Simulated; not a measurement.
Starting structure, Ru put above a Co atom that lies 0.7 Å under the outermost one (CoSi2, Fm-3m (No. 225), (1 1 1) face):

```
CELL_PARAMETERS angstrom
3.75651 0.00000 0.00000
-1.87826 3.25323 0.00000
0.00000 0.00000 26.66794
ATOMIC_POSITIONS crystal
Si 0.00000 0.00000 0.31873
Co 0.66667 0.33333 0.34749
Si 0.33333 0.66667 0.37624
Si 0.66667 0.33333 0.43375
Co 0.33333 0.66667 0.46363
Si 0.00000 0.00000 0.49421
Si 0.33333 0.66667 0.55005
Co 0.00000 0.00000 0.58014
Si 0.66667 0.33333 0.60550
Ru 0.00000 0.00000 0.68275
```

Level of theory: DFT PBEsol, scalar-relativistic, plane waves, PAW. Cutoff 420 eV; k points 9×9×1 on the computed 10-atom cell (Γ-centred); Gaussian smearing, width 0.10 eV; collinear spin from starting moments 0 0 0 0 0 0 0 0 0 4 μB. The cell repeats along c with a dipole correction in the vacuum.

Atoms 1, 2, 3, 4 (counted from 1) are held. The cell is fixed. Force threshold 0.03 eV/Å.

| step | E − E_final (eV) | largest force (eV/Å) |
| --- | --- | --- |
| 1 | 1.841 | 2.612 |
| 2 | 1.132 | 2.253 |
| 3 | 0.469 | 1.701 |
| 4 | 0.116 | 0.918 |
| 5 | 0.018 | 0.540 |
| 6 | 0.002 | 0.202 |
| 7 | 0.000 | 0.015 |
| 8 | 0.000 | 0.015 |

(1) What is the final structure?

The end is the local minimum or symmetric point that this start leads to. The slab is only 7.7 Å thick, so the energy isn't converged with thickness.

Results:

(1)
```xyz
10
Lattice="3.7565 0.0000 0.0000 -1.8783 3.2532 0.0000 0.0000 0.0000 26.6679" Properties=species:S:1:pos:R:3 pbc="T T T"
Si    0.0000    0.0000    8.5000
Co    1.8783    1.0844    9.2668
Si    0.0000    2.1688   10.0336
Si    1.8783    1.0844   11.5672
Co    0.0000    2.1688   12.3376
Si    0.0000    0.0000   13.1491
Si    0.0000    2.1688   14.6295
Co    0.0000    0.0000   15.4387
Si    1.8783    1.0844   16.8348
Ru    0.0000    0.0000   17.7755
```

Cost: 1 run of about 13 core-minutes, on Arm Neoverse V1 (shared hosts).